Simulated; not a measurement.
Runs of the program on EuO. The structure is cubic, space group Fm-3m (No. 225). Conventional cell: a = 5.144 Å, b = 5.144 Å, c = 5.144 Å, α = 90.00°, β = 90.00°, γ = 90.00°. Around Eu (site symmetry m-3m) lie 6 O at 2.57 Å. O (site symmetry m-3m) is surrounded by 6 Eu at 2.57 Å.

```csv
task,level,spin,U,fixed moment (μB),cell,k mesh,smearing,hubbard projectors,double counting,points for each segment of the path,mesh quality,gap on the mesh (eV),pressure (GPa),moment (μB)
single point,revPBE+D4+U,"collinear, program default start",Eu f U = 8 eV,0,as given,9 × 9 × 9,tetrahedron,ortho-atomic (the default),fll (the default),-,not flagged,-,-6.1,0.00
relaxation of cell and atoms,HSE03,"collinear, ferromagnetic start",-,-,relaxed,5 × 5 × 5,fermi-dirac 0.05 eV,-,-,-,coarse,0.34,0.0,7.00
single point,PBEsol,"collinear, ferromagnetic start",-,-,as given,9 × 9 × 9,gaussian 0.1 eV,-,-,-,not flagged,none,(b),6.97
band structure,LDA,"collinear, ferromagnetic start",-,-,as given,9 × 9 × 9,fermi-dirac 0.05 eV,-,-,14,not flagged,none,-13.0,(a)
```

Alike in all rows: potentials or basis built-in PAW; cutoff (eV) 420.

Question: Fill in the values left out.

Answer: (a) 6.93; (b) -9.1.

Caveats: some runs use coarse meshes; spin-orbit coupling is left out, which moves the levels of the heavy elements; the PAW data sets come from PBE, with cores solved anew for the run's functional, which leaves a small shift of forces and pressure; a cell with one magnetic atom can't hold antiferromagnetic order, which such compounds often take (some runs); the magnetic or orbital state may not be the lowest (some runs); without U or exact exchange the f levels are misplaced, which can close gaps and shift moments and volumes (some runs); the total moment is fixed, so each spin has its own Fermi level (some runs); with tetrahedron occupations forces and stress needn't match the slope of the energy (some runs).

A k mesh can miss the band edges, and the runs leave out spin-orbit coupling on Eu.

A gap of «none» marks a metal or a gap under the smearing width.

Runs at the PBE level aren't shown here.

Wall-clock times with 2 atoms in the input: PBEsol single point, 2.1 s; LDA band structure, 4.5 s; revPBE+D4+U single point, 31 s; HSE03 cell relaxation, 2.3 min. They ran on 2 threads of Arm Neoverse V1 or Intel Xeon Platinum 8375C (Ice Lake). Launch command: `dft run input.yaml --threads 2 --pin off --max-ram 5632MiB --backend cpu --events-out ev --progress --plain --runs-dir out`. The times give a sense of scale, and aren't a controlled comparison. The hosts were shared with other jobs. The program was a development build.
